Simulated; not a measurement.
In: the effect of functional

In:

```
CELL_PARAMETERS angstrom
-1.65735 1.65735 2.52222
1.65735 -1.65735 2.52222
1.65735 1.65735 -2.52222
ATOMIC_POSITIONS crystal
In 0.00000 0.00000 0.00000
```

The cell isn't the ideal one: volume scaled by 1.06.

Alike in all runs:

| Property | Result |
| --- | --- |
| Program | unnamed code |
| Task | single point |
| Potentials or basis | all-electron LAPW, scalar-relativistic |
| Basis error allowed | 0.001 eV/atom |
| k mesh | 11 × 11 × 11 |
| Occupations | fermi-dirac, width 0.05 eV |
| Spin | no spin polarisation |

| functional | cutoff | pressure (GPa) |
| --- | --- | --- |
| LDA | 171 eV (chosen from the basis error) | -4.3 |
| PBEsol | 170 eV (chosen from the basis error) | ? |
| r2SCAN | 170 eV (chosen from the basis error) | -1.9 |

Q: What does the run with functional PBEsol give?

A: Pressure -2.9 GPa.

Wall time of the runs: LDA single point, 5.3 s; PBEsol single point, 6.1 s; r2SCAN single point, 7.5 s. They ran on one thread of Intel Xeon Platinum 8488C (Sapphire Rapids). Each time covers all that its run computed. The hosts were shared, and the program was a development build.
